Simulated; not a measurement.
# Cancellation of cutoff errors in InGaAs$_{2}$

These are results of DFT r2SCAN, scalar-relativistic, plane waves, PAW, not measurements.

```
CELL_PARAMETERS angstrom
2.11442 1.22076 6.90051
-2.11442 1.22076 6.90051
0.00000 -2.44152 6.90051
ATOMIC_POSITIONS crystal
In 0.62486 0.62486 0.62486
Ga 0.12479 0.12479 0.12479
As 0.00475 0.00475 0.00475
As 0.49560 0.49560 0.49560
```

```
Γ-centred k-mesh : 12×12×12
occupation rule  : Gaussian smearing, 0.1 eV
spin treatment   : unpolarised
```

A second cell has all atoms moved and the lattice slightly strained:

```yaml
crystal:
  lattice:
    - [2.10206, 1.25946, 6.99060]
    - [-2.16458, 1.27795, 7.00648]
    - [-0.01525, -2.36214, 6.96753]
  atoms:
    - { symbol: In, position: [0.62434, 0.61782, 0.63166] }
    - { symbol: Ga, position: [0.13148, 0.12069, 0.11311] }
    - { symbol: As, position: [0.99095, 0.02490, 0.99502] }
    - { symbol: As, position: [0.49374, 0.49336, 0.50479] }
```

It ran on a 8×8×8 mesh, another than the first cell's, which shifts the difference by nearly the same amount at every cutoff. Both were run at several values of the cutoff; energies per atom at zero smearing, errors against the largest value (600 eV), which isn't proved converged itself.

| cutoff | error, first cell (meV) | error, second cell (meV) |
| --- | --- | --- |
| 200 eV | 6752.87 | 6751.69 |
| 250 eV | 937.11 | 938.68 |
| 300 eV | 85.54 | 85.15 |
| 350 eV | 7.05 | 6.96 |
| 500 eV | 0.53 | 0.53 |

Task: At the largest value the second cell lies 27.59 meV/atom above the first. What is the error of that difference at each value, and where does each quantity come within 1 meV/atom?

Result: The error of the difference is the second cell's error less the first's:
| cutoff | difference (meV) | its error (meV) |
| --- | --- | --- |
| 200 eV | 26.42 | -1.18 |
| 250 eV | 29.17 | 1.57 |
| 300 eV | 27.20 | -0.39 |
| 350 eV | 27.51 | -0.08 |
| 500 eV | 27.59 | -0.01 |

The first cell's total energy stays within 1 meV/atom from 500 eV on, the difference from 300 eV on. Most of the error cancels, by a factor of about 219 in the median. A missing short wave mostly misdescribes the region near each nucleus, which both cells share; what doesn't cancel comes largely from the change of volume and bonding.

The total-energy error falls steeply and steadily with cutoff, as expected when a variational basis is enlarged. The error of the difference has no such bound: it changes sign between 200 and 250 eV and again by 300 eV, and it is larger at 250 eV than at 200 eV although both total energies have improved greatly. A small value at one low cutoff can therefore be fortuitous.

The large absolute errors probably come from compact Ga and In d shells, if these are treated as valence, together with the As valence functions. These shells barely respond to modest displacements, so their error is nearly the same in both cells. The remainder is sensitive to strain because a fixed cutoff admits a different set of plane waves when the lattice vectors change.

The higher energy of the second cell fits the cost of stretching and bending directional sp³ bonds, though strain and displacements are not separated. The cancellation shouldn't be assumed for stresses, which depend on how the basis error varies with strain.

Run times: 12 timed runs behind this (r2SCAN single point; inputs of 4 atoms) took 21 s to 2.4 min of wall time each (median 55 s), on one thread of various AMD EPYC and Arm Neoverse processors. Launch command: `dft run input.yaml --threads 1 --pin off --max-ram 2560MiB --backend cpu --events-out ev --progress --plain --runs-dir out`. The hosts were shared, and the program was a development build.
